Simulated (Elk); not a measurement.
# NbP (I4_1md) in Elk: runs at scaled volumes, part 2 of 2

Elk 11.2.3 (patched build). Earlier steps stand in the parts before.

### 3 Equation of state, PBEsol, 15.46 Å³/atom (volume scaled by 0.96)

Contents of elk.in:

```
tasks
  0

xctype
  22

rgkmax
  10.0

gmaxvr
  20.0

lmaxapw
  10

lmaxo
  10

nrmtscf
  1.5

nxlo
  2

lorbcnd
  .true.

nempty
  8

epspot
  1e-06

epsengy
  1e-05

maxscl
  120

stype
  3

swidth
  0.001837466

tforce
  .true.

sppath
  './'

avec
  -3.12236874029 3.12236874029 10.70063018556
  3.12236874029 -3.12236874029 10.70063018556
  3.12236874029 3.12236874029 -10.70063018556

atoms
  2
  'Nb.in'
  2
  0.2498808000 0.7498808000 0.5000000000   0.000 0.000 0.000
  0.4998808000 0.4998808000 0.0000000000   0.000 0.000 0.000
  'P.in'
  2
  0.8327477700 0.3327477700 0.5000000000   0.000 0.000 0.000
  0.0827477700 0.0827477700 0.0000000000   0.000 0.000 0.000

ngridk
  11 11 11
```

Contents of Nb.in:

```
 'Nb'                                       : spsymb
 'niobium'                                  : spname
  -41.0000                                  : spzn
   169357.9704                              : spmass
  0.312348E-06    2.4400    48.5558    600    : rminsp, rmt, rmaxsp, nrmt
  15                                        : nstsp
   1   0   1   2.00000  T                   : nsp, lsp, ksp, occsp, spcore
   2   0   1   2.00000  T
   2   1   1   2.00000  T
   2   1   2   4.00000  T
   3   0   1   2.00000  T
   3   1   1   2.00000  T
   3   1   2   4.00000  T
   3   2   2   4.00000  T
   3   2   3   6.00000  T
   4   0   1   2.00000  F
   4   1   1   2.00000  F
   4   1   2   4.00000  F
   4   2   2   3.00000  F
   4   2   3   1.00000  F
   5   0   1   1.00000  F
   1                                        : apword
    0.1500   0  F                           : apwe0, apwdm, apwve
   0                                        : nlx
   6                                        : nlorb
   0   2                                    : lorbl, lorbord
    0.1500   0  F                           : lorbe0, lorbdm, lorbve
    0.1500   1  F
   1   2                                    : lorbl, lorbord
    0.1500   0  F                           : lorbe0, lorbdm, lorbve
    0.1500   1  F
   2   2                                    : lorbl, lorbord
    0.1500   0  F                           : lorbe0, lorbdm, lorbve
    0.1500   1  F
   0   2                                    : lorbl, lorbord
    0.1500   0  F                           : lorbe0, lorbdm, lorbve
   -2.1446   0  T
   1   2                                    : lorbl, lorbord
    0.1500   0  F                           : lorbe0, lorbdm, lorbve
   -1.2440   0  T
   2   2                                    : lorbl, lorbord
    0.1500   0  F                           : lorbe0, lorbdm, lorbve
   -0.1141   0  T
```

Contents of P.in:

```
 'P'                                        : spsymb
 'phosphorus'                               : spname
  -15.0000                                  : spzn
   56461.71230                              : spmass
  0.516398E-06    2.0600    39.7177    400    : rminsp, rmt, rmaxsp, nrmt
   7                                        : nstsp
   1   0   1   2.00000  T                   : nsp, lsp, ksp, occsp, spcore
   2   0   1   2.00000  T
   2   1   1   2.00000  T
   2   1   2   4.00000  T
   3   0   1   2.00000  F
   3   1   1   1.00000  F
   3   1   2   2.00000  F
   1                                        : apword
    0.1500   0  F                           : apwe0, apwdm, apwve
   0                                        : nlx
  4    : nlorb
   0   2                                    : lorbl, lorbord
    0.1500   0  F                           : lorbe0, lorbdm, lorbve
    0.1500   1  F
   1   2                                    : lorbl, lorbord
    0.1500   0  F                           : lorbe0, lorbdm, lorbve
    0.1500   1  F
   0   2                                    : lorbl, lorbord
    0.1500   0  F                           : lorbe0, lorbdm, lorbve
   -0.5151   0  T
   2   2
    0.3000   0  F
    0.3000   1  F
```

Potentials or basis: APW+lo converged.

The run is started by

```sh
$ OMP_NUM_THREADS=8 elk
```

INFO.OUT:

```text
┌─────────────────────────┐
│ Elk code version 11.2.3 │
└─────────────────────────┘

All units are atomic (Hartree, Bohr, etc.)

┌─────────────────────────────────────────────────┐
│ Ground-state run starting from atomic densities │
└─────────────────────────────────────────────────┘

Lattice vectors :
  -3.122368740       3.122368740       10.70063019
   3.122368740      -3.122368740       10.70063019
   3.122368740       3.122368740      -10.70063019

Reciprocal lattice vectors :
 -0.2402845364E-16   1.006156836      0.2935894989
   1.006156836     -0.2402845364E-16  0.2935894989
   1.006156836       1.006156836      0.2598221581E-17

Unit cell volume      :    417.2897595
Brillouin zone volume :   0.5944315857

Muffin-tin inner radius fraction :   0.1000000000E-01

Nuclei treated as point charges

Species : 1 (Nb)
 parameters loaded from : Nb.in
 name : niobium
 nuclear charge    :   -41.00000000
 electronic charge :    41.00000000
 atomic mass :    169357.9704
 muffin-tin radius :    2.440000000
 number of radial points in muffin-tin :    897
 inner part over the whole radius :   0.9910816186E-02
 number on inner part of muffin-tin    :    643
 approximate nuclear radius :   0.8268951942E-04
 number of mesh points to nuclear radius :    330
 atomic positions (lattice), magnetic fields (Cartesian) :
  1 :   0.00000000  0.00000000  0.00000000    0.00000000  0.00000000  0.00000000
  2 :   0.25000000  0.75000000  0.50000000    0.00000000  0.00000000  0.00000000

Species : 2 (P)
 parameters loaded from : P.in
 name : phosphorus
 nuclear charge    :   -15.00000000
 electronic charge :    15.00000000
 atomic mass :    56461.71230
 muffin-tin radius :    2.060000000
 number of radial points in muffin-tin :    597
 inner part over the whole radius :   0.9971166178E-02
 number on inner part of muffin-tin    :    421
 approximate nuclear radius :   0.6081821256E-04
[... 165 lines left out ...]

[... 14 loops left out; their totals and residuals stand in TOTENERGY.OUT and RMSDVS.OUT ...]

┌──────────────────┐
│ Loop number : 17 │
└──────────────────┘

Energies :
 Fermi                       :     0.44402213927446
 sum of occupied eigenvalues :     -4894.7302913279
 electron kinetic            :      8588.8296269760
 core electron kinetic       :      8406.9051954828
 Coulomb                     :     -16629.450925447
 Coulomb potential           :     -13116.982890090
 nuclear-nuclear             :     -1066.5989607195
 electron-nuclear            :     -18030.425989950
 Madelung                    :     -10070.959480402
 xc potential                :     -366.57702821342
 exchange                    :     -273.12829184722
 correlation                 :     -6.2345267520837
 electron entropic           :    -0.19900579200264E-03
 total energy                :     -8319.9843160762
[... 10 lines left out ...]
 core                        :    76.00000000
 valence                     :    36.00000000
 interstitial                :    8.018649063
 muffin-tins (core leakage)
  species : 1 (Nb)
   atom 1                    :    38.89619702     (  0.2050100285E-05)
   atom 2                    :    38.89619702     (  0.2050100285E-05)
  species : 2 (P)
   atom 1                    :    13.09447845     (  0.7280725857E-03)
   atom 2                    :    13.09447845     (  0.7280725857E-03)
 total in muffin-tins        :    103.9813509
 total calculated charge     :    111.9985368
 total charge                :    112.0000000
 error                       :   0.1463182768E-02

RMS change in Kohn-Sham potential (target) :   0.5917776022E-08 (  0.1000000000E-05)
Absolute change in total energy (target)   :   0.6580719855E-05 (  0.1000000000E-04)

Convergence targets achieved

┌──────────────────┐
│ Loop number : 18 │
└──────────────────┘

Energies :
 Fermi                       :     0.44402214362582
 sum of occupied eigenvalues :     -4894.7302907421
 electron kinetic            :      8588.8296275351
 core electron kinetic       :      8406.9051960235
 Coulomb                     :     -16629.450925434
 Coulomb potential           :     -13116.982890208
 nuclear-nuclear             :     -1066.5989607195
 electron-nuclear            :     -18030.425989806
 Madelung                    :     -10070.959480329
 xc potential                :     -366.57702806888
 exchange                    :     -273.12829184223
 correlation                 :     -6.2345267520405
 electron entropic           :    -0.19900579203265E-03
 total energy                :     -8319.9843154985
[... 10 lines left out ...]
 core                        :    76.00000000
 valence                     :    36.00000000
 interstitial                :    8.018649069
 muffin-tins (core leakage)
  species : 1 (Nb)
   atom 1                    :    38.89619702     (  0.2050099479E-05)
   atom 2                    :    38.89619702     (  0.2050099479E-05)
  species : 2 (P)
   atom 1                    :    13.09447845     (  0.7280725834E-03)
   atom 2                    :    13.09447845     (  0.7280725834E-03)
 total in muffin-tins        :    103.9813509
 total calculated charge     :    111.9985368
 total charge                :    112.0000000
 error                       :   0.1463182762E-02

┌──────────────────────────────┐
│ Self-consistent loop stopped │
└──────────────────────────────┘

Warning : core states of species 2 leak from the muffin-tin :   0.7280725834E-03

Wrote STATE.OUT

Warning : forces can be off the total's slope at a low rgkmax or by a GGA

Forces :
 species :    1 (Nb)
  atom :    1
   Hellmann-Feynman          :    -0.00000000    0.00000000   -0.01468450
   IBS                       :     0.00000000   -0.00000000    0.01531644
   total force               :     0.00000000   -0.00000000    0.00063194
   total magnitude           :     0.00063194
  atom :    2
   Hellmann-Feynman          :    -0.00000000    0.00000000   -0.01468450
   IBS                       :     0.00000000   -0.00000000    0.01531644
   total force               :     0.00000000   -0.00000000    0.00063194
   total magnitude           :     0.00063194
 species :    2 (P)
  atom :    1
   Hellmann-Feynman          :    -0.00000000    0.00000000   -0.01035804
   IBS                       :     0.00000000   -0.00000000    0.00972610
   total force               :    -0.00000000    0.00000000   -0.00063194
   total magnitude           :     0.00063194
  atom :    2
   Hellmann-Feynman          :    -0.00000000    0.00000000   -0.01035804
   IBS                       :     0.00000000   -0.00000000    0.00972610
   total force               :    -0.00000000    0.00000000   -0.00063194
   total magnitude           :     0.00063194
```

It took 15 min on 8 threads of Intel Xeon Platinum 8259CL at 2.50GHz (Skylake/Cascade Lake), shared host; peak memory 1.4 GiB.

Results:

* Free energy: -226398.3068 eV
* Largest force: 0.032 eV/Å
* Band gap on the k mesh: none (metal or under the smearing width)
* Density of states at the Fermi level: 0.64 states/eV per cell

Caveat: forces at this basis size can be off by some per cent; some core charge leaks from the spheres.

### 4 Equation of state, PBEsol, 15.78 Å³/atom (volume scaled by 0.98)

elk.in: that of step 3 with these lines changed.

```diff
@@ -52,5 +52,5 @@
 avec
-  -3.12236874029 3.12236874029 10.70063018556
-  3.12236874029 -3.12236874029 10.70063018556
-  3.12236874029 3.12236874029 -10.70063018556
+  -3.14390299832 3.14390299832 10.77442996737
+  3.14390299832 -3.14390299832 10.77442996737
+  3.14390299832 3.14390299832 -10.77442996737
```

Nb.in is that of step 3.

P.in is that of step 3.

The run is started by

```sh
$ OMP_NUM_THREADS=8 elk
```

It took 16 min on 8 threads of Intel Xeon Platinum 8259CL at 2.50GHz (Skylake/Cascade Lake), shared host; peak memory 1.3 GiB.

It converged, with:

| Property | Result |
| --- | --- |
| Free energy | -226398.3025 eV |
| Largest force | 0.024 eV/Å |
| Band gap on the k mesh | none (metal or under the smearing width) |
| Density of states at the Fermi level | 0.65 states/eV per cell |

Caveat: forces at this basis size can be off by some per cent; some core charge leaks from the spheres.
